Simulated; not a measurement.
The cell is Ga2Se3 (Cc) from a database structure; cell and atoms were relaxed with r2SCAN. It is monoclinic, Cc (No. 9); a = 6.723 Å, b = 11.815 Å, c = 6.693 Å, β = 108.6° in the conventional setting, 25.19 Å³ an atom. Ga is surrounded by 4 Se at 2.35–2.47 Å; Ga is surrounded by 4 Se at 2.34–2.46 Å; Se is surrounded by 3 Ga at 2.46 Å; Se is surrounded by 2 Ga at 2.34–2.35 Å; Se is surrounded by 3 Ga at 2.45–2.47 Å.

```cif
data_structure
_symmetry_space_group_name_H-M 'P 1'
_symmetry_Int_Tables_number 1
_cell_length_a 6.7970
_cell_length_b 6.7970
_cell_length_c 6.6927
_cell_angle_alpha 99.093
_cell_angle_beta 99.093
_cell_angle_gamma 120.716
_cell_volume 251.89
loop_
_atom_site_label
_atom_site_type_symbol
_atom_site_fract_x
_atom_site_fract_y
_atom_site_fract_z
_atom_site_occupancy
Ga1 Ga 0.72013 0.21714 0.49533 1
Ga2 Ga 0.21714 0.72013 0.99533 1
Ga3 Ga 0.41551 0.58551 0.49882 1
Ga4 Ga 0.58551 0.41551 0.99882 1
Se1 Se 0.25984 0.41650 0.11372 1
Se2 Se 0.41650 0.25984 0.61372 1
Se3 Se 0.78172 0.95158 0.63568 1
Se4 Se 0.95158 0.78172 0.13568 1
Se5 Se 0.09899 0.61262 0.60886 1
Se6 Se 0.61262 0.09899 0.10886 1
```

3 runs of a plane-wave code on this cell differ in the functional (and in the settings that go with it). Levels are in eV from each run's valence top; v1 is the last filled band, c1 the first empty one.

Run A, mean stress +0.3 GPa (compression positive):
```tsv
point	v4	v3	v2	v1	c1	c2
Γ	-0.96	-0.50	-0.22	0.00	2.11	2.76
Y	-1.23	-1.15	-0.59	-0.15	2.67	2.90
M	-1.78	-1.78	-0.81	-0.81	3.69	3.69
A	-0.98	-0.98	-0.44	-0.44	3.17	3.17
```

Run B, mean stress +2.3 GPa (compression positive):
```tsv
point	v4	v3	v2	v1	c1	c2
Γ	-0.91	-0.52	-0.22	0.00	1.18	1.82
Y	-1.18	-1.12	-0.56	-0.14	1.73	2.02
M	-1.68	-1.68	-0.75	-0.75	2.72	2.72
A	-0.95	-0.95	-0.42	-0.42	2.19	2.19
```

Run C, mean stress -2.3 GPa (compression positive):
```tsv
point	v4	v3	v2	v1	c1	c2
Γ	-0.91	-0.51	-0.22	0.00	0.97	1.66
Y	-1.19	-1.13	-0.57	-0.14	1.57	1.88
M	-1.70	-1.70	-0.77	-0.77	2.59	2.59
A	-0.94	-0.94	-0.42	-0.42	2.03	2.03
```

Question: Match the runs to LDA, PBE, HSE06.

Answer: A is HSE06, B is PBE, C is LDA. In order of the gap: LDA 0.97, PBE 1.18, HSE06 2.11 eV.

No spin polarisation and no zero-point or thermal motion.

The runs are scalar-relativistic, without spin-orbit coupling.

The program warns that its thresholds are loose for a hybrid's stress.

The meshes of the hybrids are coarse, so their gaps aren't converged to the digits shown.

Wall-clock times with 10 atoms in the input: LDA single point, 29 s on 2 threads; PBE band structure, 50 s on 2 threads; PBE relaxation, 1.9 min on 2 threads; HSE06 single point, 2.7 min on one NVIDIA H100 GPU, with 2 threads; r2SCAN relaxation, 3.4 min on 2 threads. They ran on 2 threads of AMD EPYC 7R13 (Zen 3), plus one NVIDIA H100 GPU for one of the runs. Launch command of the longest: `dft run input.yaml --threads 2 --pin off --max-ram 29491MiB --backend cpu --events-out ev --progress --plain --runs-dir out`. Each time covers all that its run computed. The hosts were shared, so the times are rough. The program was a development build.
